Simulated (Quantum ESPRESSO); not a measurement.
# CeO2 (P1) in Quantum ESPRESSO: convergence with k mesh

Aim: find how far k mesh must go before the results for CeO2 settle, at PBE. This setting moves, with any that are tied to it; all else stays.

All numbers are computed with Quantum ESPRESSO 7.5; they aren't measurements. Logs are shortened: lines on timing, memory, paths and dates and some standing lists are left out, and cuts for length are marked.

## Step 1: The cell of the first run

The typed cell holds 3 atoms: a = 3.824 Å, b = 3.824 Å, c = 3.824 Å, α = 60.00°, β = 60.00°, γ = 60.00°.

The cell isn't the ideal one: atoms moved at random, drawn with an rms of 0.1 Å.

## Step 2: With k mesh 1 × 1 × 1

File pw.in:

```
&CONTROL
  calculation = 'scf'
  prefix = 'pwscf'
  outdir = './tmp'
  pseudo_dir = './pseudo'
  tprnfor = .true.
  tstress = .true.
  disk_io = 'nowf'
/
&SYSTEM
  ibrav = 0
  nat = 3
  ntyp = 2
  ecutwfc = 50
  ecutrho = 300
  nbnd = 22
  occupations = 'smearing'
  smearing = 'mv'
  degauss = 0.00367493
  nspin = 2
  starting_magnetization(1) = 0.0833
  starting_magnetization(2) = 0
/
&ELECTRONS
  conv_thr = 6d-10
  electron_maxstep = 120
  mixing_beta = 0.3
/
ATOMIC_SPECIES
Ce   140.1160 Ce.GGA_PBE-JTH.UPF
O     15.9990 O.GGA_PBE-JTH.UPF
CELL_PARAMETERS angstrom
   0.0000000000    2.7036500000    2.7036500000
   2.7036500000    0.0000000000    2.7036500000
   2.7036500000    2.7036500000    0.0000000000
ATOMIC_POSITIONS crystal
Ce     0.0062840000    0.0128230000   -0.0046690000
O      0.7537580000    0.7508790000    0.7376140000
O      0.2174170000    0.2776960000    0.2619050000
K_POINTS automatic
1 1 1 0 0 0
```

Potentials or basis: JTH 2.0 PBE.

The run is started by

```
$ OMP_NUM_THREADS=1 pw.x -in pw.in > pw.out
```

pw.out:

```text
This program is part of the open-source Quantum ESPRESSO suite
     for quantum simulation of materials; please cite
         "P. Giannozzi et al., J. Phys.:Condens. Matter 21 395502 (2009);
         "P. Giannozzi et al., J. Phys.:Condens. Matter 29 465901 (2017);
         "P. Giannozzi et al., J. Chem. Phys. 152 154105 (2020);
     in publications or presentations arising from this work. More details at

     file Ce.GGA_PBE-JTH.UPF: wavefunction(s)  6S 0P 5D 0D 0F renormalized
     file O.GGA_PBE-JTH.UPF: wavefunction(s)  0S 2P 0P renormalized

     G-vector sticks info
     --------------------
     sticks:   dense  smooth     PW     G-vecs:    dense   smooth      PW
     Sum        1069     721    187                23409    12675    1639

     Using Slab Decomposition

     bravais-lattice index     =            0
     lattice parameter (alat)  =       7.2254  a.u.
     unit-cell volume          =     266.7338 (a.u.)^3
     number of atoms/cell      =            3
     number of atomic types    =            2
     number of electrons       =        24.00
     number of Kohn-Sham states=           22
     kinetic-energy cutoff     =      50.0000  Ry
     charge density cutoff     =     300.0000  Ry
     scf convergence threshold =      6.0E-10
     mixing beta               =       0.3000
     number of iterations used =            8  plain     mixing
     Exchange-correlation= SLA PW PBX PBC
                           (   1   4   3   4   0   0   0)

     celldm(1)=   7.225441  celldm(2)=   0.000000  celldm(3)=   0.000000
     celldm(4)=   0.000000  celldm(5)=   0.000000  celldm(6)=   0.000000

     crystal axes: (cart. coord. in units of alat)
               a(1) = (   0.000000   0.707107   0.707107 )
               a(2) = (   0.707107   0.000000   0.707107 )
               a(3) = (   0.707107   0.707107   0.000000 )

     reciprocal axes: (cart. coord. in units 2 pi/alat)
               b(1) = ( -0.707107  0.707107  0.707107 )
               b(2) = (  0.707107 -0.707107  0.707107 )
               b(3) = (  0.707107  0.707107 -0.707107 )

     PseudoPot. # 1 for Ce read from file:
     Ce.GGA_PBE-JTH.UPF
     Pseudo is Projector augmented-wave + core cor, Zval = 12.0
     Generated using ATOMPAW code
     Shape of augmentation charge: SINC**2
     Using radial grid of 1102 points,  8 beta functions with:
                l(1) =   0
                l(2) =   0
                l(3) =   1
                l(4) =   1
                l(5) =   2
                l(6) =   2
                l(7) =   3
                l(8) =   3
     Q(r) pseudized with 0 coefficients

     PseudoPot. # 2 for O  read from file:
     O.GGA_PBE-JTH.UPF
     Pseudo is Projector augmented-wave + core cor, Zval =  6.0
     Generated using ATOMPAW code
     Shape of augmentation charge: SINC**2
     Using radial grid of  943 points,  4 beta functions with:
                l(1) =   0
                l(2) =   0
                l(3) =   1
                l(4) =   1
     Q(r) pseudized with 0 coefficients

     atomic species   valence    mass     pseudopotential
     Ce               12.00   140.11600     Ce( 1.00)
     O                 6.00    15.99900     O ( 1.00)

     Starting magnetic structure
     atomic species   magnetization
     Ce              0.083
     O               0.000

     No symmetry found

   Cartesian axes

     site n.     atom                  positions (alat units)
         1        Ce     tau(   1) = (   0.0057657   0.0011420   0.0135107  )
         2        O      tau(   2) = (   1.0525235   1.0545593   1.0639390  )
         3        O      tau(   3) = (   0.3815555   0.3389318   0.3500978  )

     number of k points=     1  Marzari-Vanderbilt smearing, width (Ry)=  0.0037
                       cart. coord. in units 2pi/alat
        k(    1) = (   0.0000000   0.0000000   0.0000000), wk =   1.0000000

     Dense  grid:    23409 G-vectors     FFT dimensions: (  40,  40,  40)

     Smooth grid:    12675 G-vectors     FFT dimensions: (  36,  36,  36)

     Generating pointlists ...
     new r_m :   0.2473 (alat units)  1.7869 (a.u.) for type    1
     new r_m :   0.2473 (alat units)  1.7869 (a.u.) for type    2

     Initial potential from superposition of free atoms

     starting charge      23.9930, renormalised to      24.0000
     Starting wfcs are   48 randomized atomic wfcs

     Self-consistent Calculation

     iteration #  1     ecut=    50.00 Ry     beta= 0.30
     Davidson diagonalization with overlap
     ethr =  1.00E-02,  avg # of iterations =  2.0

     total energy              =    -565.81827844 Ry
     estimated scf accuracy    <       1.30715537 Ry

     total magnetization       =     0.00 Bohr mag/cell
     absolute magnetization    =     0.10 Bohr mag/cell

     iteration #  2     ecut=    50.00 Ry     beta= 0.30
     Davidson diagonalization with overlap
     ethr =  5.45E-03,  avg # of iterations =  2.0

     total energy              =    -565.88481437 Ry
     estimated scf accuracy    <       1.29370593 Ry

     total magnetization       =     0.00 Bohr mag/cell
     absolute magnetization    =     0.17 Bohr mag/cell

     iteration #  3     ecut=    50.00 Ry     beta= 0.30
     Davidson diagonalization with overlap
     ethr =  5.39E-03,  avg # of iterations =  1.0

     total energy              =    -566.17391519 Ry
     estimated scf accuracy    <       0.23701814 Ry

     total magnetization       =    -0.00 Bohr mag/cell
     absolute magnetization    =     0.08 Bohr mag/cell
[... 125 lines left out ...]
     total energy              =    -566.19340503 Ry
     estimated scf accuracy    <          2.6E-09 Ry

     total magnetization       =     0.00 Bohr mag/cell
     absolute magnetization    =     0.00 Bohr mag/cell

     iteration # 17     ecut=    50.00 Ry     beta= 0.30
     Davidson diagonalization with overlap
     ethr =  1.09E-11,  avg # of iterations =  2.0

     total energy              =    -566.19340503 Ry
     estimated scf accuracy    <          7.6E-10 Ry

     total magnetization       =     0.00 Bohr mag/cell
     absolute magnetization    =     0.00 Bohr mag/cell

     iteration # 18     ecut=    50.00 Ry     beta= 0.30
     Davidson diagonalization with overlap
     ethr =  3.18E-12,  avg # of iterations =  3.0

     Magnetic moment per site  (integrated on atomic sphere of radius R)
     atom   1 (R=0.247)  charge=  6.9349  magn=  0.0000
     atom   2 (R=0.247)  charge=  6.0819  magn= -0.0000
     atom   3 (R=0.247)  charge=  6.0859  magn= -0.0000

     End of self-consistent calculation

 ------ SPIN UP ------------

          k = 0.0000 0.0000 0.0000 (  1639 PWs)   bands (ev):

   -21.1879  -5.7568  -4.8341  -3.4567  -3.3570  -3.2859   6.6775   6.7709
     6.9900   9.9384  10.1587  10.2585  13.5321  13.5392  13.5411  13.6975
    14.0789  14.1085  14.1147  17.1792  17.2331  18.0243

 ------ SPIN DOWN ----------

          k = 0.0000 0.0000 0.0000 (  1639 PWs)   bands (ev):

   -21.1879  -5.7569  -4.8342  -3.4567  -3.3570  -3.2858   6.6775   6.7709
     6.9900   9.9384  10.1586  10.2584  13.5321  13.5392  13.5412  13.6976
    14.0789  14.1086  14.1147  17.1792  17.2331  18.0243

     the Fermi energy is    10.9845 ev

!    total energy              =    -566.19340503 Ry
     total all-electron energy =      -566.193405 Ry
     estimated scf accuracy    <          2.5E-10 Ry
     smearing contrib. (-TS)   =       0.00000000 Ry
     internal energy E=F+TS    =    -566.19340503 Ry

     The total energy is F=E-TS. E is the sum of the following terms:
     one-electron contribution =     -10.75321633 Ry
     hartree contribution      =      25.09824461 Ry
     xc contribution           =     -25.74930035 Ry
     ewald contribution        =    -127.08456534 Ry
     one-center paw contrib.   =    -427.70456762 Ry

     total magnetization       =     0.00 Bohr mag/cell
     absolute magnetization    =     0.00 Bohr mag/cell

     convergence has been achieved in  18 iterations

     Forces acting on atoms (cartesian axes, Ry/au):

     atom    1 type  1   force =     0.00549385   -0.01513981   -0.01866717
     atom    2 type  2   force =     0.04450359   -0.00343760    0.00056789
     atom    3 type  2   force =    -0.04999744    0.01857741    0.01809928

     Total force =     0.075980     Total SCF correction =     0.000010

     Computing stress (Cartesian axis) and pressure

          total   stress  (Ry/bohr**3)                   (kbar)     P=     -333.22
  -0.00223762  -0.00005406  -0.00007126         -329.17       -7.95      -10.48
  -0.00005406  -0.00228533   0.00032204           -7.95     -336.18       47.37
  -0.00007126   0.00032204  -0.00227263          -10.48       47.37     -334.32

=------------------------------------------------------------------------------=
   JOB DONE.
=------------------------------------------------------------------------------=
```

It took 52 s on 1 thread of Arm Neoverse V1, shared host; peak memory 0.26 GiB.

What came out:

| Item | Value |
| --- | --- |
| Free energy | -7703.4537 eV |
| Pressure | -33.3 GPa |
| Largest force | 1.448 eV/Å |
| Band gap on the k mesh | 3.27 eV, direct |
| Net moment | 0.00 μB per cell |
| Absolute moment | 0.00 μB per cell |
| Valence electrons inside the program's atomic spheres | Ce 6.93; O 6.08, 6.09 |

## Step 3: With k mesh 2 × 2 × 2

pw.in: that of step 2 with these lines changed.

```diff
@@ -40,2 +40,2 @@
 K_POINTS automatic
-1 1 1 0 0 0
+2 2 2 0 0 0
```

Potentials or basis: JTH 2.0 PBE.

The run is started by

```
$ OMP_NUM_THREADS=1 pw.x -in pw.in > pw.out
```

Run time: 62 s. Hardware: 1 thread of Arm Neoverse V1, shared host; peak memory 0.27 GiB.

What came out:

| Property | Result |
| --- | --- |
| Free energy | -7698.1390 eV |
| Pressure | 12.7 GPa |
| Largest force | 0.883 eV/Å |
| Band gap on the k mesh | 2.47 eV, indirect (least direct gap 2.53 eV) |
| Net moment | 0.00 μB per cell |
| Absolute moment | 0.00 μB per cell |
| Valence electrons inside the program's atomic spheres | Ce 6.95; O 6.12, 6.13 |

## Step 4: With k mesh 3 × 3 × 3

pw.in: that of step 3 with these lines changed.

```diff
@@ -40,2 +40,2 @@
 K_POINTS automatic
-2 2 2 0 0 0
+3 3 3 0 0 0
```

The run is started by

```
$ OMP_NUM_THREADS=1 pw.x -in pw.in > pw.out
```

Wall time 83 s (1 thread of Arm Neoverse V1, shared host); peak memory 0.28 GiB.

What came out:

| Property | Result |
| --- | --- |
| Free energy | -7698.3417 eV |
| Pressure | 9.6 GPa |
| Largest force | 0.956 eV/Å |
| Band gap on the k mesh | 2.03 eV, indirect (least direct gap 2.05 eV) |
| Net moment | 0.00 μB per cell |
| Absolute moment | 0.00 μB per cell |
| Valence electrons inside the program's atomic spheres | Ce 6.94; O 6.11, 6.12 |

## Step 5: With k mesh 4 × 4 × 4

pw.in: that of step 4 with these lines changed.

```diff
@@ -40,2 +40,2 @@
 K_POINTS automatic
-3 3 3 0 0 0
+4 4 4 0 0 0
```

The run is started by

```
$ OMP_NUM_THREADS=1 pw.x -in pw.in > pw.out
```

It took 2.2 min on 1 thread of Arm Neoverse V1, shared host; peak memory 0.3 GiB.

The run converged. Its results:

```
Free energy                                           : -7698.3461 eV
Pressure                                              : 9.7 GPa
Largest force                                         : 0.961 eV/Å
Band gap on the k mesh                                : 1.90 eV, indirect (least direct gap 1.99 eV)
Net moment                                            : 0.00 μB per cell
Absolute moment                                       : 0.00 μB per cell
Valence electrons inside the program's atomic spheres : Ce 6.94; O 6.11, 6.12
```

## Step 6: With k mesh 5 × 5 × 5

pw.in: that of step 5 with these lines changed.

```diff
@@ -40,2 +40,2 @@
 K_POINTS automatic
-4 4 4 0 0 0
+5 5 5 0 0 0
```

Potentials or basis: JTH 2.0 PBE.

The run is started by

```
$ OMP_NUM_THREADS=1 pw.x -in pw.in > pw.out
```

It took 3.5 min on 1 thread of Arm Neoverse V1, shared host; peak memory 0.33 GiB.

Results (log left out):

| Item | Value |
| --- | --- |
| Free energy | -7698.3465 eV |
| Pressure | 9.7 GPa |
| Largest force | 0.961 eV/Å |
| Band gap on the k mesh | 2.05 eV, indirect (least direct gap 2.07 eV) |
| Net moment | 0.00 μB per cell |
| Absolute moment | 0.00 μB per cell |
| Valence electrons inside the program's atomic spheres | Ce 6.94; O 6.11, 6.12 |

## Step 7: With k mesh 6 × 6 × 6

pw.in: that of step 6 with these lines changed.

```diff
@@ -40,2 +40,2 @@
 K_POINTS automatic
-5 5 5 0 0 0
+6 6 6 0 0 0
```

The run is started by

```
$ OMP_NUM_THREADS=1 pw.x -in pw.in > pw.out
```

It took 4.8 min on 1 thread of Arm Neoverse V1, shared host; peak memory 0.38 GiB.

It converged, with:

```yaml
Free_energy: -7698.3464 eV
Pressure: 9.7 GPa
Largest_force: 0.961 eV/Å
Band_gap_on_the_k_mesh: 1.99 eV, indirect (least direct gap 2.06 eV)
Net_moment: 0.00 μB per cell
Absolute_moment: 0.00 μB per cell
Valence_electrons_inside_the_program's_atomic_spheres: Ce 6.94; O 6.11, 6.12
```

## Step 8: With k mesh 7 × 7 × 7

pw.in: that of step 7 with these lines changed.

```diff
@@ -40,2 +40,2 @@
 K_POINTS automatic
-6 6 6 0 0 0
+7 7 7 0 0 0
```

The run is started by

```
$ OMP_NUM_THREADS=1 pw.x -in pw.in > pw.out
```

Run time: 7 min. Hardware: 1 thread of Arm Neoverse V1, shared host; peak memory 0.45 GiB.

Results (log left out):

- Free energy: -7698.3464 eV
- Pressure: 9.7 GPa
- Largest force: 0.961 eV/Å
- Band gap on the k mesh: 1.91 eV, indirect (least direct gap 1.96 eV)
- Net moment: 0.00 μB per cell
- Absolute moment: 0.00 μB per cell
- Valence electrons inside the program's atomic spheres: Ce 6.94; O 6.11, 6.12

## Step 9: Summary

| k mesh | energy less the tightest run, at zero smearing (meV/atom) | pressure (GPa) | largest force (eV/Å) | gap on the mesh (eV) | SCF cycles | CPU time (s) | peak memory (GiB) |
| --- | --- | --- | --- | --- | --- | --- | --- |
| 1 × 1 × 1 | -1702.45 | -33.32 | 1.448 | 3.274 | 18 | 52 | 0.26 |
| 2 × 2 × 2 | 69.12 | 12.65 | 0.883 | 2.467 | 17 | 62 | 0.27 |
| 3 × 3 × 3 | 1.54 | 9.65 | 0.956 | 2.033 | 19 | 83 | 0.28 |
| 4 × 4 × 4 | 0.09 | 9.66 | 0.961 | 1.897 | 18 | 130 | 0.3 |
| 5 × 5 × 5 | -0.06 | 9.66 | 0.961 | 2.045 | 19 | 210 | 0.33 |
| 6 × 6 × 6 | -0.01 | 9.66 | 0.961 | 1.988 | 17 | 290 | 0.38 |
| 7 × 7 × 7 | 0.00 | 9.66 | 0.961 | 1.914 | 17 | 420 | 0.45 |

Against the tightest run, the energy stays within 1 meV/atom from 4 × 4 × 4 on; the pressure stays within 0.1 GPa from 3 × 3 × 3 on; the largest force stays within 0.005 eV/Å from 3 × 3 × 3 on. Not settled before the last step: the gap on the mesh (to 0.01 eV). Meshes of other sizes hit other points, so gaps and Fermi surfaces needn't settle smoothly. The tightest run that finished is the yardstick and may itself not be fully converged.

Caveats: the magnetic or orbital state may not be the lowest; this smearing can shift energies of a crystal with a gap; spin-orbit coupling is left out, which moves the levels of the heavy elements; an odd mesh through Γ misses points on the zone boundary, where band edges often lie; without U or exact exchange the f levels are misplaced, which can shift volumes.
